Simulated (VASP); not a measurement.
# FeBiO3 (R3c) in VASP: single point with PBEsol

Aim: the single point of FeBiO3 with PBEsol.

Program: VASP 6.6.1. These are calculated values, not measurements. Logs are shortened: lines on timing, memory, paths and dates and some standing lists are left out, and cuts for length are marked.

### 1 The cell of the first run

The structure is trigonal, space group R3c (No. 161). Conventional cell: a = 5.588 Å, b = 5.588 Å, c = 13.867 Å, α = 90.00°, β = 90.00°, γ = 120.00°. Within 2.6 Å of Fe (site symmetry 3) lie 6 O at 1.94 to 2.15 Å. Bi (site symmetry 3) has 6 O at 2.29 to 2.49 Å within 3.0 Å. Within 2.6 Å of O (site symmetry 1) lie 2 Fe at 1.94 to 2.15 Å and 2 Bi at 2.29 to 2.49 Å.

### 2 Single point, PBEsol, collinear spin, antiferromagnetic start

INCAR reads:

```
SYSTEM = FeBiO3
ALGO = Normal
EDIFF = 1E-7
ENCUT = 520
GGA = PS
ISIF = 2
ISMEAR = 0
ISPIN = 2
LASPH = .True.
LCHARG = .True.
LELF = .True.
LMAXMIX = 4
LORBIT = 11
LREAL = .False.
LVHAR = .True.
LWAVE = .False.
MAGMOM = 3.77 -3.77 0 0 0 0 0 0 0 0
NBANDS = 56
NELM = 150
PREC = Accurate
SIGMA = 0.02
```

KPOINTS reads:

```
k-points
0
Gamma
  6 6 6
  0 0 0
```

POSCAR reads:

```
FeBiO3
1.0
    2.7938000000      1.6130011821      4.6223333333
   -2.7938000000      1.6130011821      4.6223333333
    0.0000000000     -3.2260023641      4.6223333333
Fe Bi O
2 2 6
Direct
    0.2241508350      0.2241508350      0.2241508350
    0.7241468651      0.7241468651      0.7241468651
    0.0007620699      0.0007620699      0.0007620699
    0.5007633421      0.5007633421      0.5007633421
    0.3905654452      0.5321147156      0.9365094015
    0.9365094015      0.3905654452      0.5321147156
    0.5321147156      0.9365094015      0.3905654452
    0.4365089335      0.0321159720      0.8905624202
    0.0321159720      0.8905624202      0.4365089335
    0.8905624202      0.4365089335      0.0321159720
```

Potentials or basis: VASP PAW PBE potentials, release 64 (Fe, Bi_d, O).

Started as:

```console
$ cat potpaw_PBE.64/Fe/POTCAR potpaw_PBE.64/Bi_d/POTCAR potpaw_PBE.64/O/POTCAR > POTCAR
$ mpirun -np 1 vasp_std > vasp.out
```

OUTCAR:

```text
SYSTEM = FeBiO3
   EDIFF = 1E-7
   ENCUT = 520
   GGA = PS
   ISIF = 2
   ISMEAR = 0
   ISPIN = 2
   LASPH = .True.
   LORBIT = 11
   LREAL = .False.
   NELM = 150
   PREC = Accurate

 ion  position               nearest neighbor table
   1  0.224  0.224  0.224-   6 1.94   7 1.94   5 1.94   8 2.15  10 2.15   9 2.15   3 3.10   4 3.32
                             4 3.32   4 3.32
   2  0.724  0.724  0.724-  10 1.94   8 1.94   9 1.94   7 2.15   6 2.15   5 2.15   4 3.10   3 3.32
                             3 3.32   3 3.32
   3  0.001  0.001  0.001-   9 2.29  10 2.29   8 2.29   5 2.49   6 2.49   7 2.49   1 3.10   2 3.32
                             2 3.32   2 3.32
   4  0.501  0.501  0.501-   5 2.29   6 2.29   7 2.29   9 2.49  10 2.49   8 2.49   2 3.10   1 3.32
                             1 3.32   1 3.32
   5  0.391  0.532  0.937-   1 1.94   2 2.15   4 2.29   3 2.49
   6  0.937  0.391  0.532-   1 1.94   2 2.15   4 2.29   3 2.49
   7  0.532  0.937  0.391-   1 1.94   2 2.15   4 2.29   3 2.49
   8  0.437  0.032  0.891-   2 1.94   1 2.15   3 2.29   4 2.49
   9  0.032  0.891  0.437-   2 1.94   1 2.15   3 2.29   4 2.49
  10  0.891  0.437  0.032-   2 1.94   1 2.15   3 2.29   4 2.49

  LATTYP: Found a trigonal (rhomboedric) cell.
 ALAT       =     5.6367594146
 COS(alpha) =     0.5086831894

  Lattice vectors:

 A1 = (   2.7938000000,   1.6130011821,   4.6223333333)
 A2 = (  -2.7938000000,   1.6130011821,   4.6223333333)
 A3 = (   0.0000000000,  -3.2260023641,   4.6223333333)

Analysis of symmetry for initial positions (statically):
=====================================================================
 Subroutine PRICEL returns:
 Original cell was already a primitive cell.

 Routine SETGRP: Setting up the symmetry group for a
 trigonal (rhombohedral) supercell.

 Subroutine GETGRP returns: Found  6 space group operations
 (whereof  3 operations were pure point group operations)
 out of a pool of 12 trial point group operations.

The static configuration has the point symmetry C_3 .
 The point group associated with its full space group is C_3v.

Analysis of symmetry for dynamics (positions and initial velocities):
=====================================================================
 Subroutine PRICEL returns:
 Original cell was already a primitive cell.

 Routine SETGRP: Setting up the symmetry group for a
 trigonal (rhombohedral) supercell.

 Subroutine GETGRP returns: Found  6 space group operations
 (whereof  3 operations were pure point group operations)
 out of a pool of 12 trial point group operations.

The dynamic configuration has the point symmetry C_3 .
 The point group associated with its full space group is C_3v.

Analysis of structural, dynamic, and magnetic symmetry:
[... 185 lines left out ...]

 spin component 1

 k-point     1 :       0.0000    0.0000    0.0000
  band No.  band energies     occupation
      1     -16.7512      1.00000
      2     -16.7512      1.00000
      3     -16.6480      1.00000
      4     -16.6480      1.00000
      5     -16.6373      1.00000
      6     -16.6033      1.00000
[... 1333 lines left out ...]
     52      11.0694      0.00000
     53      15.6548      0.00000

 [... further k-points ...]

 spin component 2

 k-point     1 :       0.0000    0.0000    0.0000
  band No.  band energies     occupation
      1     -16.7512      1.00000
      2     -16.7512      1.00000
      3     -16.6480      1.00000
      4     -16.6480      1.00000
      5     -16.6372      1.00000
      6     -16.6033      1.00000
[... 1333 lines left out ...]
     52      11.0983      0.00000
     53      15.6559      0.00000

 [... further k-points ...]

 [bands above 53 left out]

------------------------ aborting loop because EDIFF is reached ----------------------------------------

  FORCE on cell =-STRESS in cart. coord.  units (eV):
  Direction    XX          YY          ZZ          XY          YZ          ZX
  --------------------------------------------------------------------------------------
  -------------------------------------------------------------------------------------
  Total       -2.5457151     -2.5457151     -2.1316518      0.0000000     -0.0000000      0.0000000
  in kB      -32.6345684    -32.6345684    -27.3265204      0.0000000     -0.0000000      0.0000000
  external PRESSURE =     -30.8652191 kB  Pullay stress =       0.0000000 kB

 VOLUME and BASIS-vectors are now :
 -----------------------------------------------------------------------------
  energy-cutoff  :      520.00
  volume of cell :      124.98
      direct lattice vectors                 reciprocal lattice vectors
     2.793800000  1.613001182  4.622333333     0.178967714  0.103327058  0.072113651
    -2.793800000  1.613001182  4.622333333    -0.178967714  0.103327058  0.072113651
     0.000000000 -3.226002364  4.622333333     0.000000000 -0.206654116  0.072113651

 POSITION                                       TOTAL-FORCE (eV/Angst)
 -----------------------------------------------------------------------------------
      0.00000      0.00000      3.10830         0.000000     -0.000000     -0.014081
      0.00000      0.00000     10.04174         0.000000     -0.000000     -0.014081
      0.00000      0.00000      0.01057         0.000000     -0.000000     -0.046624
      0.00000      0.00000      6.94409         0.000000     -0.000000     -0.046624
     -0.39546     -1.53290      8.59379        -0.015344      0.011853      0.020235
      1.52526      0.42397      8.59379        -0.002593     -0.019215      0.020235
     -1.12980      1.10893      8.59379         0.017937      0.007362      0.020235
      1.12979     -2.11706      6.28262        -0.017937      0.007362      0.020235
     -2.39833      0.08010      6.28262         0.015344      0.011853      0.020235
      1.26853      2.03696      6.28262         0.002593     -0.019215      0.020235
 -----------------------------------------------------------------------------------
    total drift:                                0.013189     -0.000003      0.000595

  FREE ENERGIE OF THE ION-ELECTRON SYSTEM (eV)
  ---------------------------------------------------
  free  energy   TOTEN  =       -70.3313917644 eV

  energy  without entropy=      -70.3313917644  energy(sigma->0) =      -70.33139176

 total charge

# of ion       s       p       d       tot
------------------------------------------
    1        0.372   0.525   5.957   6.854
    2        0.372   0.525   5.957   6.854
    3        1.635   0.866  10.027  12.528
    4        1.635   0.866  10.027  12.528
    5        1.572   3.386   0.000   4.958
    6        1.572   3.386   0.000   4.958
    7        1.572   3.386   0.000   4.958
    8        1.572   3.386   0.000   4.958
    9        1.572   3.386   0.000   4.958
   10        1.572   3.386   0.000   4.958
--------------------------------------------------
tot         13.443  23.098  31.968  68.510

 magnetization (x)

# of ion       s       p       d       tot
------------------------------------------
    1        0.006   0.015   3.629   3.650
    2       -0.006  -0.015  -3.629  -3.650
    3        0.001  -0.006   0.000  -0.004
    4       -0.001   0.006  -0.000   0.004
    5        0.002   0.071   0.000   0.073
    6        0.002   0.071   0.000   0.073
    7        0.002   0.071   0.000   0.073
    8       -0.002  -0.071   0.000  -0.073
    9       -0.002  -0.071   0.000  -0.073
   10       -0.002  -0.071   0.000  -0.073
--------------------------------------------------
tot          0.000   0.000   0.000   0.000
```

stdout:

```text
POSCAR found type information on POSCAR FeBiO
 POSCAR found :  3 types and      10 ions
 scaLAPACK will be used
 -----------------------------------------------------------------------------
|                                                                             |
|                                                                             |
|     You enforced a specific xc type in the INCAR file but a different       |
|     I HOPE YOU KNOW WHAT YOU ARE DOING!                                     |
|                                                                             |
 -----------------------------------------------------------------------------

 LDA part: xc-table for (Slater+PW92), standard interpolation
 POSCAR, INCAR and KPOINTS ok, starting setup
 FFT: planning ... GRIDC
 FFT: planning ... GRID_SOFT
 FFT: planning ... GRID
 WAVECAR not read
 entering main loop
```

It took 7.5 min on 1 thread of AMD EPYC 9R45 (Zen 5), shared host; peak memory 0.5 GiB.

Results:

| Item | Value |
| --- | --- |
| Free energy | -70.3314 eV |
| Pressure | -3.1 GPa |
| Largest force | 0.047 eV/Å |
| Band gap on the k mesh | 0.93 eV, indirect (least direct gap 0.95 eV) |
| Net moment | 0.00 μB per cell |
| Site moments | Fe +3.65, -3.65; Bi -0.00, +0.00; O +0.07, -0.07 μB |
| Valence electrons inside the program's atomic spheres | Fe 6.85; Bi 12.53; O 4.96 |

Forces in eV/Å, atoms in the order of the input:
```
Fe   0.000  0.000 -0.014
Fe   0.000  0.000 -0.014
Bi   0.000  0.000 -0.047
Bi   0.000  0.000 -0.047
O   -0.015  0.012  0.020
O   -0.003 -0.019  0.020
O    0.018  0.007  0.020
O   -0.018  0.007  0.020
O    0.015  0.012  0.020
O    0.003 -0.019  0.020
```

Stress tensor (GPa, compression positive):
```
-3.26  0.00  0.00
 0.00 -3.26  0.00
 0.00  0.00 -2.73
```

Caveat: the PAW data sets were made with another functional, which shifts forces and pressure a little; spin-orbit coupling is left out, which moves the levels of the heavy elements. A k mesh can miss the band edges.
